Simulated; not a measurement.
What does this script print? It uses the Python package of the program (0.2.0).

`run_convert.py`:
```python
import dft as az

FUNCTIONAL = 'pbesol'
WIDTH_EV = 0.1
CUTOFF_EV = 450


def main() -> None:
    cell = (
        az.Lattice.of((0.0, 4.697851, 4.697851), (4.697851, 0.0, 4.697851), (4.697851, 4.697851, 0.0))
        .atom('Co', (0.87524767, 0.87524767, 0.374257))
        .atom('Co', (0.374257, 0.87524767, 0.87524767))
        .atom('Co', (0.87524767, 0.87524767, 0.87524767))
        .atom('Co', (0.87524767, 0.374257, 0.87524767))
        .atom('Cu', (0.25, 0.25, 0.25))
        .atom('Ni', (0.5, 0.5, 0.5))
        .atom('S', (0.11239733, 0.11239733, 0.662808))
        .atom('S', (0.662808, 0.11239733, 0.11239733))
        .atom('S', (0.11239733, 0.11239733, 0.11239733))
        .atom('S', (0.11239733, 0.662808, 0.11239733))
        .atom('S', (0.63457333, 0.63457333, 0.09628))
        .atom('S', (0.09628, 0.63457333, 0.63457333))
        .atom('S', (0.63457333, 0.63457333, 0.63457333))
        .atom('S', (0.63457333, 0.09628, 0.63457333))
        .moments(Co=3.2, Ni=2.0)
    )

    calc = (
        cell.calculation()
        .functional(FUNCTIONAL)
        .spin('collinear')
        .kpoints(5)
        .occupations(az.OccupationsMethod.FERMI_DIRAC, width=WIDTH_EV)
        .basis(CUTOFF_EV)
        .forces()
        .stress()
    )
    print(calc.to_yaml(atoms='all'))


if __name__ == '__main__':
    main()
```

```console
$ python run_convert.py
crystal:
  lattice:
    - [0.0, 4.697851, 4.697851]
    - [4.697851, 0.0, 4.697851]
    - [4.697851, 4.697851, 0.0]
  atoms:
    - { symbol: Co, position: [0.87524767, 0.87524767, 0.374257] }
    - { symbol: Co, position: [0.374257, 0.87524767, 0.87524767] }
    - { symbol: Co, position: [0.87524767, 0.87524767, 0.87524767] }
    - { symbol: Co, position: [0.87524767, 0.374257, 0.87524767] }
    - { symbol: Cu, position: [0.25, 0.25, 0.25] }
    - { symbol: Ni, position: [0.5, 0.5, 0.5] }
    - { symbol: S, position: [0.11239733, 0.11239733, 0.662808] }
    - { symbol: S, position: [0.662808, 0.11239733, 0.11239733] }
    - { symbol: S, position: [0.11239733, 0.11239733, 0.11239733] }
    - { symbol: S, position: [0.11239733, 0.662808, 0.11239733] }
    - { symbol: S, position: [0.63457333, 0.63457333, 0.09628] }
    - { symbol: S, position: [0.09628, 0.63457333, 0.63457333] }
    - { symbol: S, position: [0.63457333, 0.63457333, 0.63457333] }
    - { symbol: S, position: [0.63457333, 0.09628, 0.63457333] }
basis:
  ecutwfc: 450.0
kpoints:
  mp_grid:
    grid: [5, 5, 5]
hamiltonian:
  xc: pbesol
magnetization:
  spin_polarized: true
  per_species:
    Co: 3.2
    Ni: 2.0
scf:
  occupations:
    method: fermi_dirac
    width: 0.1
output:
  forces: true
  stress: true
```

The input is only written out: it wasn't run, and its settings aren't tested. The structure comes from a database and needn't be a stable phase.

Cost: the run behind this (14 atoms in its input) took 0.4 s of wall time on one thread of Arm Neoverse V1. The host was shared, and the program was a development build.
